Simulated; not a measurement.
# HO: gradients before and after relaxing the atoms

Start: a COD entry, taken as it stands.

Space group P4_12_12 (No. 92); a = 4.0600, c = 8.0000 Å.

| site | Wyckoff | site symmetry | x | y | z |
| --- | --- | --- | --- | --- | --- |
| H | 8b | 1 | 0.9527 | 0.2838 | 0.1317 |
| O | 8b | 1 | 0.0731 | 0.1670 | 0.2213 |

One atom of each set is listed.

The numbers come from a DFT calculation (PBE, plane waves and PAW, scalar-relativistic, 420 eV cutoff, Γ-centred 8×8×4 k-points, Fermi–Dirac smearing 0.05 eV).

The largest force at the start is 0.39 eV/Å. Relaxing the ions at fixed cell moves them by 0.134 Å at most (atom 4, H) and 0.128 Å rms. End positions:

H (0.9315, 0.3090, 0.1313)
O (0.0530, 0.1891, 0.2224)

| site | moved (Å) | first shell before | first shell after | V_zz before (10²¹ V/m²) | η before |
| --- | --- | --- | --- | --- | --- |
| H | 0.134 | 1 O at 0.99 Å | 1 O at 1.01 Å | 3.23 | 0.21 |
| O | 0.122 | 1 H at 0.99 Å, 1 O at 1.45 Å, angle 103° | 1 H at 1.01 Å, 1 O at 1.46 Å, angle 102°; also 1 H at 1.70 Å | 27.2 | 0.75 |

(1) How do the gradients change?

Results:

(1) 

| site | V_zz after | η after | change of V_zz |
| --- | --- | --- | --- |
| H | 2.70 | 0.23 | -0.53 |
| O | 27.2 | 0.72 | +0.07 |

The largest change of V_zz is on H, from 3.23 to 2.70. The whole tensor moves most on O, by 1.27 along its most changed direction. In per cent, |V_zz| changes by -16 on H, 0 on O (all sites that start above 0.5). The bond to hydrogen gets longer (H–O from 0.99 to 1.01 Å), and the gradient at hydrogen falls steeply with it.

Of two timed runs behind this (inputs of 16 atoms), the shorter needed 29 s of wall time and the longer 67 s, on one thread of Arm Neoverse V2. Launch command: `dft run input.yaml --threads 1 --pin off --max-ram 2560MiB --backend cpu --events-out ev --progress --plain --runs-dir out`. The hosts were shared, so the times are rough. The program was a development build.
